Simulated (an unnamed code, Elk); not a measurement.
# ZnS: levels along high-symmetry lines

```
CELL_PARAMETERS angstrom
3.81100 0.00000 0.00000
-1.90550 3.30042 0.00000
0.00000 0.00000 6.23400
ATOMIC_POSITIONS crystal
Zn 0.33333 0.66667 0.00000
Zn 0.66667 0.33333 0.50000
S 0.33333 0.66667 0.38500
S 0.66667 0.33333 0.88500
```

Atom numbers follow the list: Zn1, Zn2, S3, S4.

The conventional cell has a = 3.811 Å, b = 3.811 Å, c = 6.234 Å, α = 90.00°, β = 90.00°, γ = 120.00°. Around Zn (atom 1) lie 4 S at 2.31 to 2.40 Å. S (atom 3) has 4 Zn at 2.31 to 2.40 Å as nearest neighbours.

The cell is COD entry 9008878, as deposited and not checked against the literature; nothing was relaxed. It differs from other determinations.

Theory: DFT, PBE, all-electron APW+lo, Dirac cores, scalar-relativistic bands with second-variational spin-orbit coupling (Elk 11.2.3 with local patches).

The runs use a Γ-centred 7×7×4 k mesh, Fermi–Dirac smearing of 0.0136 eV, R·Kmax = 8 on the mean sphere radius, lmax = 10, no spin polarisation; local orbitals for empty d or f shells were added to the species files; the unnamed code's LAPW agrees with Elk's plain run of this crystal within 0.15 eV in the gap (where the two part, Elk's levels and gaps are left out); second-variational spin–orbit splittings of p shells run somewhat low.

Points in fractions of the reciprocal vectors of this cell: Γ (0, 0, 0), M (0.5, 0, 0), K (0.333, 0.333, 0), A (0, 0, 0.5), L (0.5, 0, 0.5), H (0.333, 0.333, 0.5). The path joins them by straight lines in the order Γ–M–K–Γ–A–L–H–A–L; legs that retrace an earlier one aren't tabulated. Energies are in eV from the top of the valence band.

(1) Metal or insulator at this level of theory?

(2) Tabulate bands 44 to 51, counted from the lowest band of the run, along the path.

(3) What is the character of the state at the top of the valence band on the path?

(4) What is the character of the state at the bottom of the conduction band on the path?

## Answers

(1) An insulator or semiconductor: gap 2.22 eV, direct at Γ.

(2) 
```json
{"k (1/Å)": "0.00", "point": "Γ", "band 44": "-0.07", "band 45": "-0.01", "band 46": "-0.01", "band 47": "0.00", "band 48": "0.00", "band 49": "2.22", "band 50": "2.22", "band 51": "2.97"}
{"k (1/Å)": "0.24", "point": "", "band 44": "-0.90", "band 45": "-0.19", "band 46": "-0.18", "band 47": "-0.15", "band 48": "-0.13", "band 49": "3.00", "band 50": "3.00", "band 51": "3.67"}
{"k (1/Å)": "0.48", "point": "", "band 44": "-1.64", "band 45": "-0.57", "band 46": "-0.56", "band 47": "-0.53", "band 48": "-0.51", "band 49": "3.91", "band 50": "3.92", "band 51": "4.02"}
{"k (1/Å)": "0.71", "point": "", "band 44": "-2.09", "band 45": "-1.19", "band 46": "-1.17", "band 47": "-0.87", "band 48": "-0.86", "band 49": "3.71", "band 50": "3.72", "band 51": "4.23"}
{"k (1/Å)": "0.95", "point": "M", "band 44": "-2.27", "band 45": "-1.58", "band 46": "-1.58", "band 47": "-1.00", "band 48": "-1.00", "band 49": "3.59", "band 50": "3.59", "band 51": "4.24"}
{"k (1/Å)": "1.14", "point": "", "band 44": "-2.55", "band 45": "-1.65", "band 46": "-1.64", "band 47": "-1.34", "band 48": "-1.34", "band 49": "4.20", "band 50": "4.20", "band 51": "4.65"}
{"k (1/Å)": "1.32", "point": "", "band 44": "-2.60", "band 45": "-1.99", "band 46": "-1.97", "band 47": "-1.84", "band 48": "-1.82", "band 49": "4.62", "band 50": "4.62", "band 51": "5.43"}
{"k (1/Å)": "1.50", "point": "K", "band 44": "-2.24", "band 45": "-2.24", "band 46": "-2.22", "band 47": "-2.22", "band 48": "-2.22", "band 49": "4.45", "band 50": "4.45", "band 51": "5.85"}
{"k (1/Å)": "1.78", "point": "", "band 44": "-2.97", "band 45": "-1.78", "band 46": "-1.77", "band 47": "-1.46", "band 48": "-1.44", "band 49": "4.89", "band 50": "4.89", "band 51": "5.24"}
{"k (1/Å)": "2.05", "point": "", "band 44": "-2.04", "band 45": "-0.95", "band 46": "-0.94", "band 47": "-0.71", "band 48": "-0.69", "band 49": "4.39", "band 50": "4.40", "band 51": "4.92"}
{"k (1/Å)": "2.33", "point": "", "band 44": "-0.99", "band 45": "-0.27", "band 46": "-0.26", "band 47": "-0.19", "band 48": "-0.18", "band 49": "3.18", "band 50": "3.19", "band 51": "3.86"}
{"k (1/Å)": "2.60", "point": "Γ", "band 44": "-0.07", "band 45": "-0.01", "band 46": "-0.01", "band 47": "0.00", "band 48": "0.00", "band 49": "2.22", "band 50": "2.22", "band 51": "2.97"}
{"k (1/Å)": "2.77", "point": "", "band 44": "-0.59", "band 45": "-0.11", "band 46": "-0.11", "band 47": "-0.07", "band 48": "-0.07", "band 49": "2.72", "band 50": "2.72", "band 51": "3.04"}
{"k (1/Å)": "2.94", "point": "", "band 44": "-0.66", "band 45": "-0.27", "band 46": "-0.27", "band 47": "-0.24", "band 48": "-0.24", "band 49": "3.25", "band 50": "3.25", "band 51": "3.39"}
{"k (1/Å)": "3.10", "point": "A", "band 44": "-0.49", "band 45": "-0.45", "band 46": "-0.45", "band 47": "-0.45", "band 48": "-0.45", "band 49": "3.48", "band 50": "3.48", "band 51": "3.48"}
{"k (1/Å)": "3.34", "point": "", "band 44": "-1.07", "band 45": "-0.68", "band 46": "-0.68", "band 47": "-0.67", "band 48": "-0.67", "band 49": "4.13", "band 50": "4.13", "band 51": "4.14"}
{"k (1/Å)": "3.58", "point": "", "band 44": "-1.67", "band 45": "-1.13", "band 46": "-1.13", "band 47": "-1.12", "band 48": "-1.12", "band 49": "4.27", "band 50": "4.27", "band 51": "4.28"}
{"k (1/Å)": "3.82", "point": "", "band 44": "-1.63", "band 45": "-1.53", "band 46": "-1.53", "band 47": "-1.52", "band 48": "-1.52", "band 49": "3.78", "band 50": "3.78", "band 51": "3.79"}
{"k (1/Å)": "4.06", "point": "L", "band 44": "-1.68", "band 45": "-1.55", "band 46": "-1.55", "band 47": "-1.55", "band 48": "-1.55", "band 49": "3.59", "band 50": "3.59", "band 51": "3.59"}
{"k (1/Å)": "4.24", "point": "", "band 44": "-2.15", "band 45": "-1.41", "band 46": "-1.41", "band 47": "-1.40", "band 48": "-1.40", "band 49": "3.93", "band 50": "3.93", "band 51": "3.95"}
{"k (1/Å)": "4.42", "point": "", "band 44": "-2.82", "band 45": "-1.32", "band 46": "-1.32", "band 47": "-1.31", "band 48": "-1.31", "band 49": "4.38", "band 50": "4.38", "band 51": "4.39"}
{"k (1/Å)": "4.61", "point": "H", "band 44": "-3.12", "band 45": "-1.28", "band 46": "-1.28", "band 47": "-1.27", "band 48": "-1.27", "band 49": "4.50", "band 50": "4.50", "band 51": "4.52"}
{"k (1/Å)": "4.88", "point": "", "band 44": "-2.60", "band 45": "-1.39", "band 46": "-1.39", "band 47": "-1.38", "band 48": "-1.38", "band 49": "4.49", "band 50": "4.49", "band 51": "4.50"}
{"k (1/Å)": "5.16", "point": "", "band 44": "-1.70", "band 45": "-1.51", "band 46": "-1.51", "band 47": "-1.49", "band 48": "-1.49", "band 49": "4.73", "band 50": "4.73", "band 51": "4.75"}
{"k (1/Å)": "5.43", "point": "", "band 44": "-1.19", "band 45": "-0.78", "band 46": "-0.78", "band 47": "-0.76", "band 48": "-0.76", "band 49": "4.31", "band 50": "4.31", "band 51": "4.32"}
{"k (1/Å)": "5.71", "point": "A", "band 44": "-0.49", "band 45": "-0.45", "band 46": "-0.45", "band 47": "-0.45", "band 48": "-0.45", "band 49": "3.48", "band 50": "3.48", "band 51": "3.48"}
```

(3) S p 51 %, Zn d 12 % inside the spheres, with 34 % between them (or in higher l).

(4) S s 28 %, Zn s 23 % inside the spheres, with 48 % between them (or in higher l).

Wall-clock times with 4 atoms in the input: unnamed code, 73 s on one thread of Intel Xeon Platinum 8488C (Sapphire Rapids). The times give a sense of scale. The hosts were shared, and the unnamed code was a development build.
